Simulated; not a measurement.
Level of theory: DFT PBE, scalar-relativistic, plane waves, PAW. Settings: cutoff 420 eV, Γ-centred meshes no coarser than 0.19 Å⁻¹ for metals and 0.3 Å⁻¹ for insulators (2π included), Gaussian smearing.

These are static lattice energies at zero pressure. The comparison covers the computed candidates alone. The k mesh leaves about 4 meV/atom of noise in metals. Weakly bound directions are ill-defined at this level, which has no dispersion term (CdS2 I4/mmm). No run is spin-polarised.

5 distinct structures were compared, and only named types are asked about.

(1) Which is lower for CdS2, the MoSi2 (C11b) or the pyrite structure, and by how much?

Answers

(1) The pyrite structure, by 481 meV/atom. It takes 21.9 Å³/atom against 23.0.

Cost: 7 of the runs behind this (PBE cell relaxation) took 12 s to 4.2 min of wall time each (median 72 s), on 1 to 2 threads of Arm Neoverse V1 or Intel Xeon 6975P-C (Granite Rapids), where recorded. Some shared hosts; development build.
